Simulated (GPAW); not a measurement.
# SnS2 (Berndtite-2T) (P-3m1) in GPAW: settings compared, part 2 of 2

GPAW 26.7.0.

### 4 Band structure, PBEint, spin-orbit coupling, no magnetisation

File run.py:

```python
import numpy as np
from ase.dft.bandgap import bandgap
from ase.io import write
from ase.spacegroup import crystal
from ase.units import GPa
from gpaw import GPAW, PW, setup_paths
from gpaw.spinorbit import soc_eigenstates

setup_paths.insert(0, '.')

# Sn 1a
# S 2d
atoms = crystal(['Sn', 'S'],
                basis=[[0.0, 0.0, 0.0],
                       [0.6666666667, 0.3333333333, 0.75]],
                spacegroup=164, setting=1,  # P-3m1
                cellpar=[3.639, 3.639, 5.868, 90.0, 90.0, 120.0],
                primitive_cell=True)

calc = GPAW(mode=PW(600),
            xc='GGA_X_PBEINT+GGA_C_PBEINT',
            kpts={'size': (6, 6, 3), 'gamma': True},
            occupations={'name': 'fermi-dirac', 'width': 0.05},
            nbands=24,
            convergence={'density': 1e-05, 'energy': 1e-05},
            maxiter=150,
            txt='gpaw.txt')
atoms.calc = calc
energy = atoms.get_potential_energy()
forces = atoms.get_forces()
stress = atoms.get_stress()
calc.write('gs.gpw')
write('result.traj', atoms)
print(f'Energy: {energy:.6f} eV')
print('Forces (eV/A):')
print(forces.round(4))
print('Stress (GPa):', (stress / GPa).round(3))
print('Fermi level:', round(calc.get_fermi_level(), 4), 'eV')
print(f'Gap: {bandgap(calc)[0]:.4f} eV, direct: {bandgap(calc, direct=True)[0]:.4f} eV')

path = atoms.cell.bandpath('GMKGALHA,LM,KH', npoints=80, eps=1e-4)
bs_calc = calc.fixed_density(kpts=path, symmetry='off', nbands=38,
                             convergence={'bands': 'CBM+6.0', 'eigenstates': 1e-6}, txt='bands.txt')
bs = bs_calc.band_structure()
bs.write('bs.json')
print(f'Gap on the path: {bandgap(bs_calc)[0]:.4f} eV')

soc = soc_eigenstates(bs_calc, theta=54.7, phi=45)
np.savetxt('soc_bands.dat', soc.eigenvalues(), fmt='%.4f')
mesh = soc_eigenstates('gs.gpw', theta=54.7, phi=45)
np.savetxt('soc_mesh.dat', mesh.eigenvalues(), fmt='%.4f')
print('Fermi level with spin-orbit coupling:', round(mesh.fermi_level, 4), 'eV')
```

Potentials or basis: PAW data sets generated in the run's folder for this functional, pw.

Launch:

```bash
$ gpaw-setup -f GGA_X_PBEINT+GGA_C_PBEINT S Sn
$ OMP_NUM_THREADS=1 python run.py
```

gpaw.txt:

```text
__  _  _
 | _ |_)|_||  |
 |__||  | ||/\| - 26.7.0

Input parameters:
  mode=PW(ecut=600.0),
  convergence={'density': 1e-05, 'energy': 1e-05},
  kpts=MonkhorstPack(size=(6, 6, 3), gamma=True),
  maxiter=150,
  nbands=24,
  occupations=Occupations(name='fermi-dirac', width=0.05),
  xc=XC(name='GGA_X_PBEINT+GGA_C_PBEINT')

Diagonalizing LCAO Hamiltonian
Converting LCAO to pw mode

            S

         S

       Sn

Atoms  # Å, Bohr magnetons
|   | symbol |         x |        y |        z |    initial magnetic moments |
|---|--------|-----------|----------|----------|-----------------------------|
| 0 |     Sn |  0.000000 | 0.000000 | 0.000000 | ( 0.0000,  0.0000,  0.0000) |
| 1 |      S |  1.819500 | 1.050489 | 4.401000 | ( 0.0000,  0.0000,  0.0000) |
| 2 |      S | -0.000000 | 2.100978 | 1.467000 | ( 0.0000,  0.0000,  0.0000) |

Unit cell  # Å
| periodic |         x |        y |        z |  lengths |     angles |
|----------|-----------|----------|----------|----------|------------|
|      yes |  3.639000 | 0.000000 | 0.000000 | 3.639000 |  90.000000 |
|      yes | -1.819500 | 3.151466 | 0.000000 | 3.639000 |  90.000000 |
|      yes |  0.000000 | 0.000000 | 5.868000 | 5.868000 | 120.000000 |

Number of symmetries: 12
Symmetry operations  # r_c * U_cc + t_c -> r_c
|    | kind |            matrix            |
|----|------|------------------------------|
|  0 |  σ   |  1, 1, 0,  0,-1, 0,  0, 0, 1 |
|  1 |  S6  |  1, 1, 0, -1, 0, 0,  0, 0,-1 |
|  2 |  E   |  1, 0, 0,  0, 1, 0,  0, 0, 1 |
|  3 |  C2  |  1, 0, 0, -1,-1, 0,  0, 0,-1 |
|  4 |  C2  |  0, 1, 0,  1, 0, 0,  0, 0,-1 |
|  5 |  C3  |  0, 1, 0, -1,-1, 0,  0, 0, 1 |
|  6 |  S6  |  0,-1, 0,  1, 1, 0,  0, 0,-1 |
|  7 |  σ   |  0,-1, 0, -1, 0, 0,  0, 0, 1 |
|  8 |  σ   | -1, 0, 0,  1, 1, 0,  0, 0, 1 |
|  9 |  i   | -1, 0, 0,  0,-1, 0,  0, 0,-1 |
| 10 |  C3  | -1,-1, 0,  1, 0, 0,  0, 0, 1 |
| 11 |  C2  | -1,-1, 0,  0, 1, 0,  0, 0,-1 |

BZ-sampling:
  Number of BZ points: 108
  Number of IBZ points: 17

  Monkhorst-Pack size: [6, 6, 3]
  Monkhorst-Pack shift: [0.08333333333333333, 0.08333333333333333, 0.0]

K-points  # in reciprocal-cell coordinates
|     |                                coordinates |     weight |
|-----|--------------------------------------------|------------|
|   0 | (  0.00000000,   0.00000000,   0.00000000) | 0.00925926 |
|   1 | (  0.00000000,   0.00000000,   0.33333333) | 0.01851852 |
|   2 | (  0.16666667,   0.00000000,  -0.33333333) | 0.05555556 |
|   3 | (  0.16666667,   0.00000000,   0.00000000) | 0.05555556 |
|   4 | (  0.16666667,   0.00000000,   0.33333333) | 0.05555556 |
|   5 | (  0.33333333,  -0.16666667,   0.00000000) | 0.05555556 |
|   6 | (  0.33333333,  -0.16666667,   0.33333333) | 0.11111111 |
|   7 | (  0.33333333,   0.00000000,  -0.33333333) | 0.05555556 |
|   8 | (  0.33333333,   0.00000000,   0.00000000) | 0.05555556 |
[... 78 lines left out ...]

eigensolver:
  PPCG
  Converge bands: occupied
  niter=2

density mixing:
  MSR1-Mixer
  Pratt-step length: 0.05
  Maximum mixing coefficient: 0.75
  Old densities: 10
  SVD Regularization: 0.005
  Good broyden scale: 1.0
  Trust region scale: 1.0
  Backstep threshold: 4.0
  History deletion threshold: 6.0
  Fourier metric: weight=20.0, sigma=0.015

occupation numbers:
  Fermi-Dirac:
    width: 0.0500  # eV

poisson solver:
  ecut: 4800.0  # eV

xc functional:
  name: GGA_X_PBEINT+GGA_C_PBEINT with 2 nearest neighbor stencil

convergence criteria:
- Maximum integral of absolute [dens]ity change: 1e-05 electrons / valence electron
- Maximum [total energy] change in last 3 cyles: 1e-05 eV / valence electron
- Maximum integral of absolute [eigenst]ate change: 4e-08 eV^2 / valence electron
maximum number of iterations: 150

SCF iterations
|iter     | |      energy | eigst |  dens |
|---------|-|-------------|-------|-------|
|iter:   1| |  -14.406674 | +0.15 |       |
|iter:   2| |  -14.325414 | -1.77 | -1.16 |
|iter:   3| |  -14.021619 | -1.67 | -1.20 |
|iter:   4| |  -13.984585 | -2.45 | -1.64 |
|iter:   5| |  -13.983493 | -3.98 | -2.03 |
|iter:   6| |  -13.983129 | -4.06 | -2.36 |
|iter:   7| |  -13.983134 | -5.72 | -3.38 |
|iter:   8| |  -13.983136c| -6.86 | -3.94 |
|iter:   9| |  -13.983136c| -7.84c| -4.51 |
|iter:  10| |  -13.983136c| -8.45c| -5.33c|

Converged in 10 steps
Energy contributions relative to reference atoms: (reference = -189621.399541)

Energy contributions:
  Kinetic:          21.534547
  Coulomb:         -19.599329
  Zero:              0.099149
  External:          0.000000
  Xc:              -16.017502
  Entropy:          -0.000000
  Spinorbit:         0.000000
  ----------------------------
  Free energy:     -13.983136
  Extrapolated:    -13.983136

dipole moment: (-6.047083, -10.473855, -19.502216)  # |e|*Ang

Fermi level: 5.471
Eigenvalues  # (at kpt = [0.000, 0.000, 0.000])
| band index |      eig [eV] | occ [0-2] |
|------------|---------------|-----------|
|          0 |       -16.127 |     2.000 |
|        ... |               |           |
|          5 |        -9.119 |     2.000 |
|          6 |        -7.006 |     2.000 |
|          7 |        -0.913 |     2.000 |
|          8 |         4.115 |     2.000 |
|          9 |         4.115 |     2.000 |
|         10 |         4.398 |     2.000 |
[... 8 lines left out ...]
|         19 |        14.159 |     0.000 |
|         20 |        15.387 |     0.000 |
|        ... |               |           |
|         23 |        16.287 |     0.000 |

Gap: 1.399 eV
Transition (v -> c):
  (s=0, k=0, n=12, [0.00, 0.00, 0.00]) -> (s=0, k=16, n=13, [0.50, 0.50, 0.33])
Direct/indirect transitions are different
Direct gap: 1.953 eV
Transition at: (s=0, k=0, n=12, [0.00, 0.00, 0.00])

Forces  # eV/Ang
|        x |        y |        z |
|----------|----------|----------|
|  0.00000 |  0.00000 |  0.00000 |  # Sn   0
|  0.00000 |  0.00000 | -0.06131 |  # S    1
| -0.00000 | -0.00000 |  0.06131 |  # S    2

Stress tensor  # eV/Ang^3
|         x |         y |         z |
|-----------|-----------|-----------|
| -0.010656 |  0.000000 |  0.000000 |
|  0.000000 | -0.010656 |  0.000000 |
|  0.000000 |  0.000000 | -0.012690 |

# Writing to gs.gpw (mode='')
```

bands.txt:

```text
Diagonalizing LCAO Hamiltonian
Converting LCAO to pw mode
convergence criteria:
- Maximum integral of absolute [eigenst]ate change: 1e-06 eV^2 / valence electron
maximum number of iterations: 150

SCF iterations
|iter     | |      energy | eigst |  dens |
|---------|-|-------------|-------|-------|
[... 86 lines left out ...]
         [0.5       , 0.        , 0.        ],
         [0.33333333, 0.33333333, 0.        ],
         [0.33333333, 0.33333333, 0.08333333],
         [0.33333333, 0.33333333, 0.16666667],
         [0.33333333, 0.33333333, 0.25      ],
         [0.33333333, 0.33333333, 0.33333333],
         [0.33333333, 0.33333333, 0.41666667],
         [0.33333333, 0.33333333, 0.5       ]])),
  maxiter=150,
  nbands=38,
  occupations=Occupations(name='fermi-dirac', width=0.05),
  symmetry=Symmetry(point_group=False, time_reversal=False),
  xc=XC(name='GGA_X_PBEINT+GGA_C_PBEINT')
```

What came out:

- Free energy: -13.9831 eV
- Pressure: 1.8 GPa
- Largest force: 0.061 eV/Å
- Band gap on the k mesh: 1.39 eV, indirect (least direct gap 1.94 eV)
- Band gap along the path: 1.38 eV, indirect (least direct gap 1.91 eV)

Forces in eV/Å, atoms in the order of the input:
```
Sn   0.000  0.000  0.000
S    0.000  0.000 -0.061
S    0.000  0.000  0.061
```

Stress tensor (GPa, compression positive):
```
1.71 0.00 0.00
0.00 1.71 0.00
0.00 0.00 2.03
```

Levels at the corners of the path, in eV from the valence-band top:
| point | band 23 | band 24 | band 25 | band 26 | band 27 | band 28 | band 29 | band 30 |
| --- | --- | --- | --- | --- | --- | --- | --- | --- |
| Γ | -0.37 | -0.37 | -0.01 | -0.01 | 1.94 | 1.94 | 3.49 | 3.49 |
| M | -1.08 | -1.08 | -0.32 | -0.32 | 1.67 | 1.67 | 4.35 | 4.35 |
| K | -1.47 | -1.47 | -1.46 | -1.46 | 2.01 | 2.01 | 6.77 | 6.77 |
| Γ | -0.37 | -0.37 | -0.01 | -0.01 | 1.94 | 1.94 | 3.49 | 3.49 |
| A | -0.28 | -0.28 | -0.23 | -0.23 | 3.10 | 3.10 | 3.56 | 3.56 |
| L | -0.78 | -0.78 | -0.68 | -0.68 | 1.46 | 1.46 | 4.57 | 4.57 |
| H | -0.39 | -0.39 | -0.37 | -0.37 | 3.07 | 3.07 | 5.15 | 5.15 |
| A | -0.28 | -0.28 | -0.23 | -0.23 | 3.10 | 3.10 | 3.56 | 3.56 |
| L | -0.78 | -0.78 | -0.68 | -0.68 | 1.46 | 1.46 | 4.57 | 4.57 |
| M | -1.08 | -1.08 | -0.32 | -0.32 | 1.67 | 1.67 | 4.35 | 4.35 |
| K | -1.47 | -1.47 | -1.46 | -1.46 | 2.01 | 2.01 | 6.77 | 6.77 |
| H | -0.39 | -0.39 | -0.37 | -0.37 | 3.07 | 3.07 | 5.15 | 5.15 |

Caveat: spin-orbit coupling was added after a scalar SCF, so levels and gaps hold it while energy, forces, pressure and moments don't; this program's spin-orbit splittings come out too wide for heavy elements.

### 5 Band structure, PBEsol, spin-orbit coupling, no magnetisation

Edit run.py of step 4 so:

```diff
@@ -1,5 +1,5 @@
 import numpy as np
+from ase import Atoms
 from ase.dft.bandgap import bandgap
 from ase.io import write
-from ase.spacegroup import crystal
 from ase.units import GPa
@@ -10,13 +10,13 @@
 
-# Sn 1a
-# S 2d
-atoms = crystal(['Sn', 'S'],
-                basis=[[0.0, 0.0, 0.0],
-                       [0.6666666667, 0.3333333333, 0.75]],
-                spacegroup=164, setting=1,  # P-3m1
-                cellpar=[3.639, 3.639, 5.868, 90.0, 90.0, 120.0],
-                primitive_cell=True)
+atoms = Atoms(['Sn', 'S', 'S'],
+              cell=[[3.639, 0.0, 0.0],
+                    [-1.8195, 3.1514664444, 0.0],
+                    [0.0, 0.0, 5.868]],
+              scaled_positions=[[0.0, 0.0, 0.0],
+                                [0.6666666667, 0.3333333333, 0.75],
+                                [0.3333333333, 0.6666666667, 0.25]],
+              pbc=True)
 
 calc = GPAW(mode=PW(600),
-            xc='GGA_X_PBEINT+GGA_C_PBEINT',
+            xc='PBEsol',
             kpts={'size': (6, 6, 3), 'gamma': True},
@@ -47,5 +47,5 @@
 
-soc = soc_eigenstates(bs_calc, theta=54.7, phi=45)
+soc = soc_eigenstates(bs_calc, theta=0, phi=0)
 np.savetxt('soc_bands.dat', soc.eigenvalues(), fmt='%.4f')
-mesh = soc_eigenstates('gs.gpw', theta=54.7, phi=45)
+mesh = soc_eigenstates('gs.gpw', theta=0, phi=0)
 np.savetxt('soc_mesh.dat', mesh.eigenvalues(), fmt='%.4f')
```

Launch:

```bash
$ gpaw-setup -f PBEsol S Sn
$ OMP_NUM_THREADS=1 python run.py
```

Results (log left out):

* Free energy: -14.4589 eV
* Pressure: 0.9 GPa
* Largest force: 0.050 eV/Å
* Band gap on the k mesh: 1.34 eV, indirect (least direct gap 1.86 eV)
* Band gap along the path: 1.33 eV, indirect (least direct gap 1.86 eV)

Forces on the atoms (eV/Å):
```
Sn   0.000  0.000  0.000
S    0.000  0.000 -0.050
S    0.000  0.000  0.050
```

Stress tensor (GPa, compression positive):
```
0.87 0.00 0.00
0.00 0.87 0.00
0.00 0.00 1.02
```

Levels at the corners of the path, in eV from the valence-band top:
| point | band 22 | band 23 | band 24 | band 25 | band 26 | band 27 | band 28 | band 29 | band 30 | band 31 |
| --- | --- | --- | --- | --- | --- | --- | --- | --- | --- | --- |
| Γ | -0.42 | -0.37 | -0.37 | -0.01 | -0.01 | 1.85 | 1.85 | 3.44 | 3.44 | 5.11 |
| M | -2.61 | -1.10 | -1.10 | -0.32 | -0.32 | 1.63 | 1.63 | 4.29 | 4.29 | 5.76 |
| K | -3.30 | -1.48 | -1.48 | -1.48 | -1.48 | 1.95 | 1.95 | 6.74 | 6.74 | 6.99 |
| Γ | -0.42 | -0.37 | -0.37 | -0.01 | -0.01 | 1.85 | 1.85 | 3.44 | 3.44 | 5.11 |
| A | -0.70 | -0.28 | -0.28 | -0.23 | -0.23 | 3.05 | 3.05 | 3.51 | 3.51 | 4.87 |
| L | -1.86 | -0.79 | -0.79 | -0.68 | -0.68 | 1.41 | 1.41 | 4.51 | 4.51 | 5.38 |
| H | -3.69 | -0.39 | -0.39 | -0.37 | -0.37 | 3.03 | 3.03 | 5.10 | 5.10 | 5.32 |
| A | -0.70 | -0.28 | -0.28 | -0.23 | -0.23 | 3.05 | 3.05 | 3.51 | 3.51 | 4.87 |
| L | -1.86 | -0.79 | -0.79 | -0.68 | -0.68 | 1.41 | 1.41 | 4.51 | 4.51 | 5.38 |
| M | -2.61 | -1.10 | -1.10 | -0.32 | -0.32 | 1.63 | 1.63 | 4.29 | 4.29 | 5.76 |
| K | -3.30 | -1.48 | -1.48 | -1.48 | -1.48 | 1.95 | 1.95 | 6.74 | 6.74 | 6.99 |
| H | -3.69 | -0.39 | -0.39 | -0.37 | -0.37 | 3.03 | 3.03 | 5.10 | 5.10 | 5.32 |

Caveat: spin-orbit coupling was added after a scalar SCF, so levels and gaps hold it while energy, forces, pressure and moments don't; this program's spin-orbit splittings come out too wide for heavy elements; this functional lacks dispersion, which binds the layers, so the pressure and a relaxed spacing across them are unreliable.

### 6 Band structure, PBE

File run.py:

```python
from ase.dft.bandgap import bandgap
from ase.io import read, write
from gpaw import GPAW

atoms = read('SnS2.cif')

calc = GPAW(mode='lcao',
            h=0.16,
            basis='szp(dzp)',
            xc='PBE',
            kpts={'size': (6, 6, 3), 'gamma': True},
            occupations={'name': 'fermi-dirac', 'width': 0.05},
            convergence={'density': 1e-05, 'energy': 1e-05},
            maxiter=150,
            txt='gpaw.txt')
atoms.calc = calc
energy = atoms.get_potential_energy()
forces = atoms.get_forces()
calc.write('gs.gpw')
write('result.traj', atoms)
print(f'Energy: {energy:.6f} eV')
print('Forces (eV/A):')
print(forces.round(4))
print('Fermi level:', round(calc.get_fermi_level(), 4), 'eV')
print(f'Gap: {bandgap(calc)[0]:.4f} eV, direct: {bandgap(calc, direct=True)[0]:.4f} eV')

path = atoms.cell.bandpath('GMKGALHA,LM,KH', npoints=80, eps=1e-4)
bs_calc = calc.fixed_density(kpts=path, symmetry='off', txt='bands.txt')
bs = bs_calc.band_structure()
bs.write('bs.json')
print(f'Gap on the path: {bandgap(bs_calc)[0]:.4f} eV')
```

File SnS2.cif:

```cif
data_SnS2
_cell_length_a 3.63900000
_cell_length_b 3.63900000
_cell_length_c 5.86800000
_cell_angle_alpha 90.00000000
_cell_angle_beta 90.00000000
_cell_angle_gamma 120.00000000
_space_group_name_H-M_alt 'P-3m1'
_space_group_name_Hall '-P 3 2"'
_space_group_IT_number 164
loop_
_space_group_symop_operation_xyz
'x,y,z'
'-x,-y,-z'
'-y,x-y,z'
'y,-x+y,-z'
'-x+y,-x,z'
'x-y,x,-z'
'y,x,-z'
'-y,-x,z'
'x-y,-y,-z'
'-x+y,y,z'
'-x,-x+y,-z'
'x,x-y,z'
loop_
_atom_site_label
_atom_site_type_symbol
_atom_site_symmetry_multiplicity
_atom_site_Wyckoff_symbol
_atom_site_fract_x
_atom_site_fract_y
_atom_site_fract_z
_atom_site_occupancy
Sn1 Sn 1 a 0.0000000000 0.0000000000 0.0000000000 1
S1 S 2 d 0.6666666667 0.3333333333 0.7500000000 1
```

Potentials or basis: GPAW PAW data sets (gpaw-data 1.2.1), lcao:szp(dzp).

Launch:

```bash
$ OMP_NUM_THREADS=1 python run.py
```

These settings aren't checked as converged: the numbers below hold their error.

What came out:

| Quantity | Value |
| --- | --- |
| Free energy | -11.7772 eV |
| Largest force | 0.824 eV/Å |
| Band gap on the k mesh | 1.41 eV, indirect (least direct gap 1.80 eV) |
| Band gap along the path | 1.41 eV, indirect (least direct gap 1.80 eV) |

Caveat: the real-space grid adds noise to forces; spin-orbit coupling is left out, which moves the levels of the heavy elements; this functional lacks dispersion, which binds the layers, so the pressure and a relaxed spacing across them are unreliable; the basis of atomic orbitals isn't converged, which shifts pressures, moduli and gaps.

### 7 Overview

| level | potentials or basis | spin | data set | spin axis theta (degrees) | spin axis phi (degrees) | soc after scf | gap on the mesh (eV) | pressure (GPa) | largest force (eV/Å) |
| --- | --- | --- | --- | --- | --- | --- | --- | --- | --- |
| LDA | JTH PAW 2.0, LDA, pw | off | S jth, Sn jth | - | - | - | 1.25 | -0.9 | 0.04 |
| PBEint | PAW data sets generated in the run's folder for this functional, pw | SOC, no magnetisation | - | 54.7 | 45 | second variation | 1.39 | 1.8 | 0.06 |
| PBEsol | PAW data sets generated in the run's folder for this functional, pw | SOC, no magnetisation | - | 0 | 0 | second variation | 1.34 | 0.9 | 0.05 |

Alike in all rows: task band structure; cell as given; k mesh 6 × 6 × 3; cutoff (eV) 600; smearing fermi-dirac 0.05 eV.

Caveats: spin-orbit coupling was added after a scalar SCF, so levels and gaps hold it while energy, forces, pressure and moments don't (some runs); this program's spin-orbit splittings come out too wide for heavy elements (some runs); the program truncates these outside data sets (some runs); spin-orbit coupling is left out, which moves the levels of the heavy elements (some runs); this functional lacks dispersion, which binds the layers, so the pressure and a relaxed spacing across them are unreliable (some runs).

Total energies depend on the potentials used, so only differences within one code and one set of settings carry meaning.
